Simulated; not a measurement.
Runs of the program on MnPd. Symmetry: P4/mmm, No. 123, tetragonal system. Conventional cell: a = 2.877 Å, b = 2.877 Å, c = 3.585 Å, α = 90.00°, β = 90.00°, γ = 90.00°. Pd (site symmetry 4/mmm) has 8 Mn at 2.71 Å and 4 Pd at 2.88 Å as nearest neighbours. Mn (site symmetry 4/mmm) is surrounded by 8 Pd at 2.71 Å and 4 Mn at 2.88 Å.

| task | level | cell | points for each segment of the path | gap on the mesh (eV) | pressure (GPa) | moment (μB) | relaxed volume (Å³/atom) |
| --- | --- | --- | --- | --- | --- | --- | --- |
| relaxation of cell and atoms | LDA | relaxed | - | - | 0.0 | (c) | 13.86 |
| band structure | LDA | as given | 14 | none | -10.3 | (b) | - |
| relaxation of cell and atoms | BLYP+D3(BJ) | relaxed | - | none | 0.0 | 4.40 | 14.71 |
| relaxation of cell and atoms | BLYP+D4 | relaxed | - | - | 0.0 | (a) | 15.14 |

Alike in all rows: potentials or basis built-in PAW; spin collinear, ferromagnetic start; k mesh 9 × 9 × 8; cutoff (eV) 420; smearing fermi-dirac 0.05 eV.

Task: Estimate the missing entries.

Result: (a) 4.42; (b) 4.34; (c) 4.30.

Caveats: the PAW data sets come from PBE, with cores solved anew for the run's functional, which leaves a small shift of forces and pressure; the plane-wave basis is chosen anew once the cell has moved, so the energies of steps on either side of that aren't comparable (some runs); pairwise dispersion overbinds metals, which lowers pressure and volume (some runs).

A k mesh can miss the band edges, and the runs leave out spin-orbit coupling on Pd.

A gap of «none» marks a metal or a gap under the smearing width.

Runs at the PBE level aren't shown here.

Wall times with 2 atoms in the input: LDA band structure, 4.5 s; BLYP+D4 cell relaxation, 6.4 s; BLYP+D3(BJ) cell relaxation, 9.2 s; LDA cell relaxation, 14 s. They ran on 2 threads of various AMD EPYC and Intel Xeon processors. Launch command: `dft run input.yaml --threads 2 --pin off --max-ram 5632MiB --backend cpu --events-out ev --progress --plain --runs-dir out`. Each time covers all that its run computed. The hosts were shared, and the program was a development build.
